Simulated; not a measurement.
# Te2W: elastic constants, part 2 of 2

This session takes Te2W and sets out to tighten the relaxation for response calculations and compute the elastic constants.

DFT PBE+D3(BJ), scalar-relativistic, plane waves, PAW. Earlier steps stand in the parts before.

## Step 3: Elastic constants, atoms relaxed

input.yaml reads:

```yaml
crystal:
  lattice:
    - [3.4820837741, 0.0, 0.0]
    - [0.0, 6.2806022684, 0.0]
    - [0.0, 0.0, 13.5692562872]
  atoms:
    - { symbol: Te, position: [0.5, 0.7069521921, 0.9011510284] }
    - { symbol: Te, position: [0.0, 0.2930478079, 0.4011510284] }
    - { symbol: Te, position: [0.0, 0.643873013, 0.6617075832] }
    - { symbol: Te, position: [0.5, 0.356126987, 0.1617075832] }
    - { symbol: Te, position: [0.5, 0.1474490389, 0.6134113058] }
    - { symbol: Te, position: [0.0, 0.8525509611, 0.1134113058] }
    - { symbol: Te, position: [0.0, 0.200242324, 0.8531339693] }
    - { symbol: Te, position: [0.5, 0.799757676, 0.3531339693] }
    - { symbol: W, position: [0.0, 0.4575348077, 0.0151288587] }
    - { symbol: W, position: [0.5, 0.5424651923, 0.5151288587] }
    - { symbol: W, position: [0.5, 0.1016852402, -0.0003327453] }
    - { symbol: W, position: [0.0, 0.8983147598, 0.4996672547] }
basis:
  ecutwfc: 420
kpoints:
  mp_grid: { grid: [10, 6, 4] }
hamiltonian:
  xc: pbe
  dispersion: d3bj
scf:
  occupations: { method: fermi_dirac, width: 0.15 }
output:
  forces: true
  stress: true
  eigenvalues: true
elastic:
  mode: relaxed_ion
  amplitude: 0.005
  stencil: two_point
```

Started as:

```console
dft run input.yaml --threads 8 --pin off --max-ram 22528MiB --backend cpu --events-out ev --progress --plain --runs-dir out
```

The log of the run:

```text
Warning: RAYON_NUM_THREADS=8 ignored (pool sized by the plan → 8); use --threads N
band count auto-derived: 119 (N_el = 184.0; filled up to band 92; 111 by the electrons, moments and atoms)
Engine: dft, x86_64-unknown-linux-gnu
Pseudopotentials: kind: paw
Pseudopotential: Te, paw, valence charge 16, recommended cutoff 420 eV (normal), Te.paw
Pseudopotential: W, paw, valence charge 14, recommended cutoff 420 eV (normal), W.paw
Functional definition: PBE
  parameter kappa = 0.804
  parameter beta = 0.06672455060314922
  exchange = pbe_x(kappa = kappa, mu = beta*pi^2/3)
  correlation = pbe_c(beta = beta)
Crystal: 12 atoms, lattice volume = 296.754 Å³
Basis set: ecut = 420 eV, 5783 PW (Γ), exchange–correlation on 48×90×192 points (8 copies of the dense FFT grid, shifted against one another)
Bands: 119, of which v1, the nominal top of the filled ones, is band 92 counted from 1 (91 counted from 0)
Symmetry: 4 space group operations
Space group: Pmn21 (ITA 31), of the structure as read, at distance tolerance 6.7e-5 Å
k-points: 72 of 240 (time reversal used)
Non-local potential: Te, projectors of the file, l = 0: 2, l = 1: 2, l = 2: 2, l = 3: 2
Non-local potential: W, projectors of the file, l = 0: 3, l = 1: 2, l = 2: 2, l = 3: 1
PAW form: soft (Blöchl's): semilocal exchange-correlation on the pseudo side does not see the compensation charge
PAW one-centre angular grid: Te, 590 points (default); XC on 64 Gauss nodes
PAW one-centre angular grid: W, 590 points (default); XC on 64 Gauss nodes
Initial density: superposition of atomic densities (neutral atoms: chi_scale 0, normalization atom), corrected by the library's trained network
Initial wavefunctions: pseudopotential atomic-orbital guess
Functional: x = pbe(κ = 0.804, μ = 0.2195149727645171), c = pbe(β = 0.06672455060314922)
SCF iter   1: F=—  HF=-97386.288533 eV  |F-HF|=—  |Δ(HF+E_count)|=         —  Δρ=3.74e-3  dr2=1.89e-2  ethr=1.77e-3  ⟨swp⟩=6.9  Hψ=37938  notcnv=0  defer=192
preconditioner: auto → LDOS  [metal: Δε(μ)=0.025 eV  Ē_g=8.762 eV  σ=0.150 eV  W_gap=0.04  n_scr=84 (ndim 8)  ℏωp=18.3 eV  f_vac=0.015  D(μ)=3.48/eV (n_scr^D=16)  β→1.0]
SCF iter   2: F=—  HF=-97386.306158 eV  |F-HF|=—  |Δ(HF+E_count)|=   1.76e-2  Δρ=1.17e-3  dr2=1.85e-2  ethr=1.03e-5  ⟨swp⟩=2.0  Hψ=16313  notcnv=0  defer=199
SCF iter   3: F=—  HF=-97386.303799 eV  |F-HF|=—  |Δ(HF+E_count)|=   2.36e-3  Δρ=6.00e-4  dr2=3.87e-3  ethr=1.00e-5  ⟨swp⟩=2.0  Hψ=13440  notcnv=0  defer=199
SCF iter   4: F=—  HF=-97386.303346 eV  |F-HF|=—  |Δ(HF+E_count)|=   4.53e-4  Δρ=1.71e-4  dr2=2.89e-4  ethr=2.10e-6  ⟨swp⟩=1.6  Hψ=9407  notcnv=0  defer=199
SCF iter   5: F=—  HF=-97386.303305 eV  |F-HF|=—  |Δ(HF+E_count)|=   4.14e-5  Δρ=3.61e-5  dr2=1.41e-5  ethr=1.57e-7  ⟨swp⟩=2.0  Hψ=9966  notcnv=0  defer=199
SCF iter   6: F=—  HF=-97386.303258 eV  |F-HF|=—  |Δ(HF+E_count)|=   4.66e-5  Δρ=7.91e-6  dr2=3.83e-7  ethr=7.65e-9  ⟨swp⟩=2.0  Hψ=10336  notcnv=0  defer=199
SCF iter   7: F=—  HF=-97386.303258 eV  |F-HF|=—  |Δ(HF+E_count)|=   6.44e-8  Δρ=2.47e-6  dr2=3.56e-8  ethr=2.08e-10  ⟨swp⟩=2.0  Hψ=12598  notcnv=0  defer=199
SCF iter   8: F=—  HF=-97386.303258 eV  |F-HF|=—  |Δ(HF+E_count)|=   4.77e-9  Δρ=7.73e-7  dr2=1.57e-9  ethr=1.94e-11  ⟨swp⟩=2.0  Hψ=13700  notcnv=0  defer=199
SCF iter   9: F=—  HF=-97386.303258 eV  |F-HF|=—  |Δ(HF+E_count)|=   1.14e-9  Δρ=2.07e-7  dr2=1.01e-10  ethr=8.55e-13 (applied; sched 1.00e-12)  ⟨swp⟩=2.0  Hψ=13087  notcnv=0  defer=208
SCF iter  10: F=—  HF=-97386.303258 eV  |F-HF|=—  |Δ(HF+E_count)|=  5.82e-11  Δρ=6.31e-8  dr2=7.52e-12  ethr=5.50e-14 (applied; sched 1.00e-12)  ⟨swp⟩=2.0  Hψ=12498  notcnv=0  defer=385
SCF iter  11: F=—  HF=-97386.303258 eV  |F-HF|=—  |Δ(HF+E_count)|=  1.46e-11  Δρ=1.54e-8  dr2=5.61e-13  ethr=4.09e-15 (applied; sched 1.00e-12)  ⟨swp⟩=2.4  Hψ=14837  notcnv=0  defer=385
SCF iter  12: F=-97386.303258 eV  HF=-97386.303258 eV  |F-HF|=1.46e-11  |Δ(HF+E_count)|=  1.46e-11  Δρ=4.52e-9  dr2=4.87e-14  ethr=1.00e-12  ⟨swp⟩=12.4  Hψ=37816  notcnv=0
SCF 1 converged in 12 iterations: F = -97386.303258 eV  dr2 = 4.87e-14
relax step   1: F+E_penalty+E_count = -97386.30325822 eV  Δ(F+E_penalty+E_count) = +0.000e0 eV  max|allowed force component| = 6.544e-4 eV/Å  Δτ_max = 0.0000 Å  (12 SCF iters, accepted)
[... from here on, the SCF cycles and remarks between the steps are left out, and one step in 2 is shown ...]
relax step   2: F+E_penalty+E_count = -97386.30325795 eV  Δ(F+E_penalty+E_count) = +2.665e-7 eV  max|allowed force component| = 1.174e-3 eV/Å  Δτ_max = 0.0004 Å  (12 SCF iters, rejected (line search))
relax step   4: F+E_penalty+E_count = -97386.30325836 eV  Δ(F+E_penalty+E_count) = -1.512e-8 eV  max|allowed force component| = 5.713e-5 eV/Å  Δτ_max = 0.0001 Å  (7 SCF iters, accepted)
relax step   1: F+E_penalty+E_count = -97386.29929023 eV  Δ(F+E_penalty+E_count) = +0.000e0 eV  max|allowed force component| = 5.390e-2 eV/Å  Δτ_max = 0.0000 Å  (13 SCF iters, accepted)
relax step   3: F+E_penalty+E_count = -97386.30031136 eV  Δ(F+E_penalty+E_count) = -5.362e-5 eV  max|allowed force component| = 3.871e-3 eV/Å  Δτ_max = 0.0045 Å  (10 SCF iters, accepted)
relax step   5: F+E_penalty+E_count = -97386.30031400 eV  Δ(F+E_penalty+E_count) = -1.277e-7 eV  max|allowed force component| = 7.060e-5 eV/Å  Δτ_max = 0.0001 Å  (7 SCF iters, accepted)
relax step   1: F+E_penalty+E_count = -97386.29936134 eV  Δ(F+E_penalty+E_count) = +0.000e0 eV  max|allowed force component| = 5.256e-2 eV/Å  Δτ_max = 0.0000 Å  (13 SCF iters, accepted)
relax step   3: F+E_penalty+E_count = -97386.30034954 eV  Δ(F+E_penalty+E_count) = -8.423e-6 eV  max|allowed force component| = 2.236e-3 eV/Å  Δτ_max = 0.0029 Å  (10 SCF iters, accepted)
relax step   5: F+E_penalty+E_count = -97386.30035005 eV  Δ(F+E_penalty+E_count) = -5.051e-8 eV  max|allowed force component| = 1.461e-4 eV/Å  Δτ_max = 0.0002 Å  (8 SCF iters, accepted)
relax step   1: F+E_penalty+E_count = -97386.29843249 eV  Δ(F+E_penalty+E_count) = +0.000e0 eV  max|allowed force component| = 4.706e-2 eV/Å  Δτ_max = 0.0000 Å  (13 SCF iters, accepted)
relax step   3: F+E_penalty+E_count = -97386.29931080 eV  Δ(F+E_penalty+E_count) = -2.484e-5 eV  max|allowed force component| = 2.522e-3 eV/Å  Δτ_max = 0.0040 Å  (10 SCF iters, accepted)
relax step   5: F+E_penalty+E_count = -97386.29931164 eV  Δ(F+E_penalty+E_count) = -4.149e-8 eV  max|allowed force component| = 1.129e-4 eV/Å  Δτ_max = 0.0001 Å  (7 SCF iters, accepted)
relax step   1: F+E_penalty+E_count = -97386.29852935 eV  Δ(F+E_penalty+E_count) = +0.000e0 eV  max|allowed force component| = 4.506e-2 eV/Å  Δτ_max = 0.0000 Å  (13 SCF iters, accepted)
relax step   3: F+E_penalty+E_count = -97386.29936961 eV  Δ(F+E_penalty+E_count) = -2.826e-6 eV  max|allowed force component| = 3.297e-4 eV/Å  Δτ_max = 0.0007 Å  (9 SCF iters, accepted)
relax step   5: F+E_penalty+E_count = -97386.29936980 eV  Δ(F+E_penalty+E_count) = -1.999e-8 eV  max|allowed force component| = 4.417e-5 eV/Å  Δτ_max = 0.0002 Å  (7 SCF iters, accepted)
relax step   2: F+E_penalty+E_count = -97386.30208602 eV  Δ(F+E_penalty+E_count) = -2.939e-3 eV  max|allowed force component| = 1.377e-2 eV/Å  Δτ_max = 0.0140 Å  (11 SCF iters, accepted)
relax step   4: F+E_penalty+E_count = -97386.30213950 eV  Δ(F+E_penalty+E_count) = -6.297e-6 eV  max|allowed force component| = 9.697e-4 eV/Å  Δτ_max = 0.0020 Å  (9 SCF iters, accepted)
relax step   6: F+E_penalty+E_count = -97386.30213966 eV  Δ(F+E_penalty+E_count) = -1.518e-8 eV  max|allowed force component| = 5.196e-5 eV/Å  Δτ_max = 0.0001 Å  (7 SCF iters, accepted)
relax step   1: F+E_penalty+E_count = -97386.29922980 eV  Δ(F+E_penalty+E_count) = +0.000e0 eV  max|allowed force component| = 1.349e-1 eV/Å  Δτ_max = 0.0000 Å  (13 SCF iters, accepted)
relax step   3: F+E_penalty+E_count = -97386.30220629 eV  Δ(F+E_penalty+E_count) = -2.318e-5 eV  max|allowed force component| = 1.047e-3 eV/Å  Δτ_max = 0.0009 Å  (9 SCF iters, accepted)
relax step   5: F+E_penalty+E_count = -97386.30220675 eV  Δ(F+E_penalty+E_count) = -5.061e-8 eV  max|allowed force component| = 1.222e-4 eV/Å  Δτ_max = 0.0003 Å  (8 SCF iters, accepted)
relax step   1: F+E_penalty+E_count = -97386.30147364 eV  Δ(F+E_penalty+E_count) = +0.000e0 eV  max|allowed force component| = 5.422e-2 eV/Å  Δτ_max = 0.0000 Å  (13 SCF iters, accepted)
relax step   3: F+E_penalty+E_count = -97386.30312843 eV  Δ(F+E_penalty+E_count) = -1.380e-4 eV  max|allowed force component| = 9.489e-3 eV/Å  Δτ_max = 0.0042 Å  (10 SCF iters, accepted)
relax step   5: F+E_penalty+E_count = -97386.30315414 eV  Δ(F+E_penalty+E_count) = -4.836e-7 eV  max|allowed force component| = 3.004e-4 eV/Å  Δτ_max = 0.0003 Å  (8 SCF iters, accepted)
relax step   1: F+E_penalty+E_count = -97386.30147364 eV  Δ(F+E_penalty+E_count) = +0.000e0 eV  max|allowed force component| = 5.422e-2 eV/Å  Δτ_max = 0.0000 Å  (13 SCF iters, accepted)
relax step   3: F+E_penalty+E_count = -97386.30313321 eV  Δ(F+E_penalty+E_count) = -8.497e-6 eV  max|allowed force component| = 7.665e-3 eV/Å  Δτ_max = 0.0028 Å  (10 SCF iters, accepted)
relax step   5: F+E_penalty+E_count = -97386.30315413 eV  Δ(F+E_penalty+E_count) = -1.994e-7 eV  max|allowed force component| = 1.165e-4 eV/Å  Δτ_max = 0.0002 Å  (8 SCF iters, accepted)
relax step   1: F+E_penalty+E_count = -97386.30101439 eV  Δ(F+E_penalty+E_count) = +0.000e0 eV  max|allowed force component| = 5.955e-2 eV/Å  Δτ_max = 0.0000 Å  (12 SCF iters, accepted)
relax step   3: F+E_penalty+E_count = -97386.30237610 eV  Δ(F+E_penalty+E_count) = -5.039e-5 eV  max|allowed force component| = 3.518e-3 eV/Å  Δτ_max = 0.0024 Å  (9 SCF iters, accepted)
relax step   5: F+E_penalty+E_count = -97386.30238085 eV  Δ(F+E_penalty+E_count) = -4.588e-7 eV  max|allowed force component| = 4.572e-5 eV/Å  Δτ_max = 0.0001 Å  (7 SCF iters, accepted)
relax step   2: F+E_penalty+E_count = -97386.30237777 eV  Δ(F+E_penalty+E_count) = -1.363e-3 eV  max|allowed force component| = 4.047e-3 eV/Å  Δτ_max = 0.0090 Å  (10 SCF iters, accepted)
relax step   4: F+E_penalty+E_count = -97386.30238082 eV  Δ(F+E_penalty+E_count) = -7.741e-7 eV  max|allowed force component| = 3.240e-4 eV/Å  Δτ_max = 0.0003 Å  (8 SCF iters, accepted)
relax step   6: F+E_penalty+E_count = -97386.30238085 eV  Δ(F+E_penalty+E_count) = -7.974e-9 eV  max|allowed force component| = 3.854e-5 eV/Å  Δτ_max = 0.0001 Å  (7 SCF iters, accepted)
relax step   2: F+E_penalty+E_count = -97386.30189029 eV  Δ(F+E_penalty+E_count) = -2.441e-4 eV  max|allowed force component| = 9.396e-3 eV/Å  Δτ_max = 0.0095 Å  (10 SCF iters, accepted)
relax step   4: F+E_penalty+E_count = -97386.30198300 eV  Δ(F+E_penalty+E_count) = -9.271e-5 eV  max|allowed force component| = 6.111e-3 eV/Å  Δτ_max = 0.0060 Å  (10 SCF iters, accepted)
relax step   6: F+E_penalty+E_count = -97386.30199463 eV  Δ(F+E_penalty+E_count) = -1.042e-7 eV  max|allowed force component| = 1.111e-4 eV/Å  Δτ_max = 0.0001 Å  (8 SCF iters, accepted)
relax step   8: F+E_penalty+E_count = -97386.30199464 eV  Δ(F+E_penalty+E_count) = -4.802e-10 eV  max|allowed force component| = 1.670e-5 eV/Å  Δτ_max = 0.0000 Å  (6 SCF iters, accepted)
relax step   2: F+E_penalty+E_count = -97386.30197584 eV  Δ(F+E_penalty+E_count) = -3.296e-4 eV  max|allowed force component| = 7.829e-3 eV/Å  Δτ_max = 0.0057 Å  (10 SCF iters, accepted)
relax step   4: F+E_penalty+E_count = -97386.30199430 eV  Δ(F+E_penalty+E_count) = -4.863e-6 eV  max|allowed force component| = 1.310e-3 eV/Å  Δτ_max = 0.0011 Å  (9 SCF iters, accepted)
relax step   6: F+E_penalty+E_count = -97386.30199463 eV  Δ(F+E_penalty+E_count) = -1.899e-8 eV  max|allowed force component| = 5.790e-5 eV/Å  Δτ_max = 0.0001 Å  (8 SCF iters, accepted)
relax step   8: F+E_penalty+E_count = -97386.30199464 eV  Δ(F+E_penalty+E_count) = -1.630e-9 eV  max|allowed force component| = 1.630e-5 eV/Å  Δτ_max = 0.0000 Å  (7 SCF iters, accepted)
[... 10 lines left out ...]
SCF 93 converged in 9 iterations: F = -97386.301995 eV  dr2 = 8.99e-14
SCF converged after 10 iterations
Free energy (F): -97386.303258 eV
Harris-Foulkes:  -97386.303258 eV  (|F-HF|=4.37e-11)
Internal energy: -97386.033097 eV  (E = F + TS)
E sigma→0 (E₀):  -97386.168178 eV
Entropy (-TS):   -0.270161 eV (-22.513 meV/atom)
Fermi energy:    13.428865 eV
--- Per-component energies (eV) ---
  E_band       = -2370.791405
  E_kinetic    = 3256.227360
  E_local      = -13544.224215  (includes V_loc(G=0)·N_el)
  E_nonlocal   = -2474.322733
  E_hartree    = 7865.563064
  E_xc         = -2065.705541
  E_vxc        = -1793.675410  (∫ρ·V_xc dr)
  E_paw        = -71552.942564  (= ΣΔE_a)
  E_vpaw       = -3545.920862  (= ΣTr[D̂ρ^β])
  E_aug_tail   = -0.001673  (compensation charges beyond the density's cutoff)
  E_ewald      = -18864.157048
  E_disp       = -6.469746  (pairwise vdW)
  E_smearing   = -0.270161  (= −TS)
  E_closure    = 0.000000  (closes the sum)
  Σ components = -97386.303258   (vs F -97386.303258, Δ=0.00e0)
--- Forces (eV/Å), atoms counted from 1 ---
  atom   1  Te     0.00000000     0.00000289     0.00001660
  atom   2  Te     0.00000000    -0.00000289     0.00001660
  atom   3  Te     0.00000000     0.00001520     0.00000641
  atom   4  Te     0.00000000    -0.00001520     0.00000641
  atom   5  Te     0.00000000     0.00000472    -0.00001081
  atom   6  Te     0.00000000    -0.00000472    -0.00001081
  atom   7  Te    -0.00000000    -0.00000845     0.00000333
  atom   8  Te     0.00000000     0.00000845     0.00000333
  atom   9  W      0.00000000     0.00001868    -0.00001938
  atom  10  W      0.00000000    -0.00001868    -0.00001938
  atom  11  W      0.00000000     0.00000537     0.00000385
  atom  12  W      0.00000000    -0.00000537     0.00000385
  max |Σ_I F_I| component: 2.87e-9 eV/Å
--- Stress (GPa, compression-positive) ---
        0.000253       0.000000       0.000000
        0.000000      -0.000903       0.000000
        0.000000       0.000000       0.000559
  P = ⅓ Tr σ = -0.0000 GPa (-0.000 kbar)
--- Band table (eV; the first three rows and the last of 72) ---
[... 4 lines left out ...]
--- Elastic constants: 6 strain directions × 2 members + reference (group order 4) ---
  dense FFT box of the reference and of every strained cell: 24×45×96
  strains applied: 11, 22, 33, 23, 13, 12; error gains: componentwise 1.00 (the most a stress slope's error grows in a printed constant), spectral 1.00 (1 for all six strains in a standard setting)
  pairwise dispersion correction: d3bj (s6 = 1.0, s8 = 0.7875, a1 = 0.4289, a2_bohr = 4.4407), with the weights of each atom's references fixed at the reference crystal's, and the forces and stress that the weights' published response gives there kept as a pressure on the atom's counted neighbours (hamiltonian.dispersion)
  reference relaxed by the batch: 5 steps; max|allowed force component| 6.54e-4 eV/Å at the deck's positions, 1.94e-5 at the last accepted step, 1.94e-5 by the solve of record
  largest displacement 3.9e-4 Å; the constants are those of the deck's cell at these positions:
  atoms:
    - { symbol: Te, position: [0.5, 0.7068970346381328, 0.9011497244723572] }
    - { symbol: Te, position: [0.0, 0.29310296536186703, 0.40114972447235736] }
    - { symbol: Te, position: [0.0, 0.6439209465477914, 0.6617088662313246] }
    - { symbol: Te, position: [0.5, 0.35607905345220847, 0.16170886623132474] }
    - { symbol: Te, position: [0.5, 0.14750041930922111, 0.6134132883833756] }
    - { symbol: Te, position: [0.0, 0.8524995806907787, 0.11341328838337579] }
    - { symbol: Te, position: [0.0, 0.2001894657371258, 0.8531322540442094] }
    - { symbol: Te, position: [0.5, 0.7998105342628741, 0.3531322540442096] }
    - { symbol: W, position: [0.0, 0.45747270252090244, 0.01512893187076814] }
    - { symbol: W, position: [0.5, 0.5425272974790974, 0.5151289318707681] }
    - { symbol: W, position: [0.5, 0.101623730861477, -0.00033306490203573045] }
    - { symbol: W, position: [0.0, 0.8983762691385229, 0.4996669350979641] }
  C = ∂σ_k/∂η_j (tension-positive GPa; Voigt order 11 22 33 23 13 12):
       125.868     46.348     33.062      0.000      0.000      0.000
        46.370    169.362     26.063      0.000      0.000      0.000
        33.098     26.075     46.334      0.000      0.000      0.000
         0.000      0.000      0.000      4.161      0.000      0.000
         0.000      0.000      0.000      0.000     37.360      0.000
         0.000      0.000      0.000      0.000      0.000     54.215
  reference stress σ⁰ (GPa):     -0.000      0.001     -0.001     -0.000     -0.000     -0.000
  C* (energy form; C + prestress term) asymmetry max|C*_kj − C*_jk| = 3.643e-2 GPa — a small one proves nothing (zero by symmetry where the batch's group is 432, −43m or m−3m); a large one is finite-difference/SCF noise where every solve meets its electron count
  moduli (Voigt/Reuss/Hill, GPa): K = 61.40/42.99/52.19   G = 34.88/13.92/24.40   E = 63.34   ν = 0.298
  mechanically stable: yes (min eigenvalue of sym C = 4.16 GPa)
  strain η (Voigt 11):  stress-route row diagonal C_11 = 125.87 GPa, energy-path curvature d²(F+E_count+ΔE)/dδ²/Ω₀ = 125.91 GPa
         δ    σ_11 (GPa)             F (eV)   n_scf  n_hpsi   n_pw
    -5.000e-3      -0.6348      -97386.3003140      10  155335   5824   relax 6 steps, max|allowed force component| 2.50e-5 eV/Å
     5.000e-3       0.6239      -97386.3003501      10  153702   5876   relax 6 steps, max|allowed force component| 4.83e-5 eV/Å
  strain η (Voigt 22):  stress-route row diagonal C_22 = 169.36 GPa, energy-path curvature d²(F+E_count+ΔE)/dδ²/Ω₀ = 169.38 GPa
         δ    σ_22 (GPa)             F (eV)   n_scf  n_hpsi   n_pw
    -5.000e-3      -0.8571      -97386.2993116       9  146894   5816   relax 6 steps, max|allowed force component| 2.12e-5 eV/Å
     5.000e-3       0.8365      -97386.2993698      10  152080   5888   relax 5 steps, max|allowed force component| 4.42e-5 eV/Å
  strain η (Voigt 33):  stress-route row diagonal C_33 = 46.33 GPa, energy-path curvature d²(F+E_count+ΔE)/dδ²/Ω₀ = 46.30 GPa
         δ    σ_33 (GPa)             F (eV)   n_scf  n_hpsi   n_pw
    -5.000e-3      -0.2418      -97386.3021397       9  147290   5824   relax 7 steps, max|allowed force component| 1.89e-5 eV/Å
     5.000e-3       0.2216      -97386.3022068      10  151017   5900   relax 6 steps, max|allowed force component| 3.20e-5 eV/Å
  strain η (Voigt 23):  stress-route row diagonal C_44 = 4.16 GPa, energy-path curvature d²(F+E_count+ΔE)/dδ²/Ω₀ = 4.22 GPa
         δ    σ_23 (GPa)             F (eV)   n_scf  n_hpsi   n_pw
    -5.000e-3      -0.0208      -97386.3031542      10  179489   5848   relax 6 steps, max|allowed force component| 2.84e-5 eV/Å
     5.000e-3       0.0208      -97386.3031541      10  178863   5848   relax 6 steps, max|allowed force component| 4.39e-5 eV/Å
  strain η (Voigt 13):  stress-route row diagonal C_55 = 37.36 GPa, energy-path curvature d²(F+E_count+ΔE)/dδ²/Ω₀ = 37.38 GPa
         δ    σ_13 (GPa)             F (eV)   n_scf  n_hpsi   n_pw
    -5.000e-3      -0.1868      -97386.3023809      10  191613   5848   relax 5 steps, max|allowed force component| 4.57e-5 eV/Å
     5.000e-3       0.1868      -97386.3023809       9  174195   5848   relax 6 steps, max|allowed force component| 3.85e-5 eV/Å
  strain η (Voigt 12):  stress-route row diagonal C_66 = 54.21 GPa, energy-path curvature d²(F+E_count+ΔE)/dδ²/Ω₀ = 54.21 GPa
         δ    σ_12 (GPa)             F (eV)   n_scf  n_hpsi   n_pw
    -5.000e-3      -0.2711      -97386.3019946       9  194958   5844   relax 8 steps, max|allowed force component| 1.67e-5 eV/Å
     5.000e-3       0.2711      -97386.3019946       9  197480   5844   relax 8 steps, max|allowed force component| 1.63e-5 eV/Å
```

It took 22 min on 8 threads of AMD EPYC 9R45 (Zen 5), shared host; peak memory 4.1 GiB.

## Step 4: Summary of results

This closing draws on all 2 parts.

| quantity | value |
| --- | --- |
| C11, C12, C44 (relaxed-ion) | 126, 46, 4 GPa |
| C33, C13, C66 (relaxed-ion) | 46, 33, 54 GPa |

Stability against strain is too close to call: the least eigenvalue, 4.2 GPa, is small, and the k mesh of this metal was not tested. Spin-orbit coupling is left out for Te, W.
